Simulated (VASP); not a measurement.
Runs of VASP 6.6.1 on TlCl. All rows change the cell; the cell of one of them follows. It takes space group P4/mmm (No. 123, tetragonal). The conventional cell has a = 4.141 Å, b = 4.141 Å, c = 3.527 Å, α = 90.00°, β = 90.00°, γ = 90.00°. Tl (site symmetry 4/mmm) has 8 Cl at 3.42 Å and 2 Tl at 3.53 Å as nearest neighbours. Cl (site symmetry 4/mmm) is surrounded by 8 Tl at 3.42 Å and 2 Cl at 3.53 Å. 

```tsv
cell	gap on the mesh (eV)	pressure (GPa)
strain +0.080 along x and y, -0.080 along z, atoms carried along	(a)	-4.4
strain +0.000 along x and y, -0.040 along z, atoms carried along	(b)	-2.2
strain +0.040 along x and y, -0.080 along z, atoms carried along	1.35	-3.1
strain +0.080 along x and y, +0.000 along z, atoms carried along	1.85	(c)
```

Alike in all rows: task single point; level LDA; potentials or basis VASP PAW LDA potentials, release 64 (Tl_d, Cl); no spin polarisation; k mesh 8 × 8 × 8; cutoff (eV) 520; smearing gaussian 0.05 eV.

Q: Estimate the missing entries.

A: (a) 1.41; (b) 1.55; (c) -5.1.

Caveats: spin-orbit coupling is left out, which as a rule narrows the gap of such compounds by several tenths of an eV.

A k mesh can miss the band edges, and the runs leave out spin-orbit coupling on Tl.

Run times: 4 timed runs behind this (LDA single point; inputs of 2 atoms) took 18 to 26 s of wall time each, on one MPI rank of Intel Xeon 6975P-C (Granite Rapids). Launch command: `mpirun -np 1 vasp_std > vasp.out`. The hosts were shared with other jobs.
